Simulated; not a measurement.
Sr2MnO4, settings compared

The command:

```bash
dft run input.yaml --threads 1 --pin off --max-ram 2560MiB --backend cpu --events-out ev --progress --plain --runs-dir out
```

input.yaml:

```yaml
crystal:
  lattice:
    - [0.0, 3.772039, 0.0]
    - [3.772039, 0.0, 0.0]
    - [1.88602, 1.88602, -6.223317]
  atoms:
    - { symbol: Sr, position: [0.356, 0.356, 0.288] }
    - { symbol: Sr, position: [0.644, 0.644, 0.712] }
    - { symbol: Mn, position: [0.0, 0.0, 0.0] }
    - { symbol: O, position: [0.5, 0.0, 0.0] }
    - { symbol: O, position: [0.0, 0.5, 0.0] }
    - { symbol: O, position: [0.157, 0.157, 0.686] }
    - { symbol: O, position: [0.843, 0.843, 0.314] }
  symmetry: { tolerance: 0.0003 }
kpoints:
  mp_grid: { grid: [5, 5, 5], shift: [0, 0, 0] }
magnetization:
  spin_polarized: false
scf:
  occupations: { method: gaussian, width: 0.0802 }
hamiltonian:
  pseudopotentials: { kind: paw }
  xc: pbe
basis:
  ecutwfc: 420
output:
  forces: true
  stress: true
  eigenvalues: true
```

Origin of the cell: a database entry, scaled a little.

Output of this run (shortened):

```
SCF iter   1: F=—  HF=-13263.174513 eV  Δρ=1.36e-2  dr2=7.95e-2  defer=6
SCF iter   2: F=—  HF=-13263.205365 eV  Δρ=3.03e-2  dr2=2.67e-1  defer=12
SCF iter   3: F=—  HF=-13263.167472 eV  Δρ=6.28e-3  dr2=1.99e-2  defer=12
SCF iter   4: F=—  HF=-13263.165372 eV  Δρ=3.41e-3  dr2=7.51e-3  defer=8
SCF iter   5: F=—  HF=-13263.164534 eV  Δρ=8.56e-4  dr2=6.85e-4  defer=8
SCF iter   6: F=—  HF=-13263.164558 eV  Δρ=1.17e-3  dr2=8.78e-4  defer=8
SCF iter   7: F=—  HF=-13263.164483 eV  Δρ=6.63e-4  dr2=2.42e-4  defer=8
SCF iter   8: F=—  HF=-13263.164462 eV  Δρ=3.94e-4  dr2=7.38e-5  defer=8
SCF iter   9: F=—  HF=-13263.164484 eV  Δρ=3.33e-5  dr2=5.08e-7  defer=8
SCF iter  10: F=-13263.164484 eV  HF=-13263.164484 eV  Δρ=6.99e-6  dr2=2.57e-8
SCF 1 converged in 10 iterations: F = -13263.164484 eV  dr2 = 2.57e-8
SCF converged after 10 iterations
Free energy (F): -13263.164484 eV
Harris-Foulkes:  -13263.164484 eV  (|F-HF|=2.18e-8)
Internal energy: -13263.136312 eV  (E = F + TS)
E sigma→0 (E₀):  -13263.150398 eV
Entropy (-TS):   -0.028171 eV (-4.024 meV/atom)
Fermi energy:    10.834032 eV
--- Per-component energies (eV) ---
  E_band       = -361.637162
  E_kinetic    = 1501.424716
  E_local      = -5352.108981  (includes V_loc(G=0)·N_el)
  E_nonlocal   = 830.762925
  E_hartree    = 2011.045516
  E_xc         = -760.881220
  E_vxc        = -853.605258  (∫ρ·V_xc dr)
  E_paw        = -7314.118960  (= ΣΔE_a)
  E_vpaw       = -510.211930  (= ΣTr[D̂ρ^β])
  E_aug_tail   = 0.009766  (compensation charges beyond the density's cutoff)
  E_ewald      = -4179.270074
  E_smearing   = -0.028171  (= −TS)
  Σ components = -13263.164484   (vs F -13263.164484, Δ=0.00e0)
--- Forces (eV/Å), atoms counted from 1 ---
  atom   1  Sr     0.000000     0.000000    -0.335166
  atom   2  Sr    -0.000000    -0.000000     0.335166
  atom   3  Mn    -0.000000     0.000000     0.000000
  atom   4  O     -0.000000     0.000000     0.000000
  atom   5  O     -0.000000     0.000000     0.000000
  atom   6  O     -0.000000    -0.000000     0.331284
  atom   7  O      0.000000     0.000000    -0.331284
  max |Σ_I F_I| component: 7.59e-19 eV/Å
--- Stress (GPa, compression-positive) ---
       -1.093471       0.000000      -0.000000
        0.000000      -1.093471      -0.000000
       -0.000000      -0.000000       6.631973
  P = ⅓ Tr σ = 1.4817 GPa (14.817 kbar)
```

The same input was run again with these changes:

1. `scf.initial_density.chi_scale` default → 0.0
2. `scf.lower_state_search` default → "off"
3. `scf.eigensolver.kind` default → davidson
4. `scf.max_iter` default → 1

```json
{"run": "base", "end": "converged", "SCF iterations": "10", "P (GPa)": "1.48", "max force component (eV/Å)": "0.335", "moment (μB)": "–", "ΔE(σ→0) (meV/atom)": "0"}
{"run": "1", "end": "converged", "SCF iterations": "12", "P (GPa)": "1.48", "max force component (eV/Å)": "0.335", "moment (μB)": "–", "ΔE(σ→0) (meV/atom)": "0.00"}
{"run": "2", "end": "converged", "SCF iterations": "10", "P (GPa)": "1.48", "max force component (eV/Å)": "0.335", "moment (μB)": "–", "ΔE(σ→0) (meV/atom)": "0.00"}
{"run": "3", "end": "converged", "SCF iterations": "11", "P (GPa)": "1.48", "max force component (eV/Å)": "0.335", "moment (μB)": "–", "ΔE(σ→0) (meV/atom)": "0.00"}
{"run": "4", "end": "SCF not converged", "SCF iterations": "1", "P (GPa)": "–", "max force component (eV/Å)": "–", "moment (μB)": "–", "ΔE(σ→0) (meV/atom)": "–"}
```

Energies are compared only where functional, datasets, charge and starting cell are the same.

Caveats of the base run: no spin polarisation, so a magnetic state may lie lower; the k mesh is coarse if the cell is a metal.

The base run ran for 3.7 s on 1 thread of Arm Neoverse V2, with other jobs on the host, peak memory 0.36 GiB, from the program's own first density.
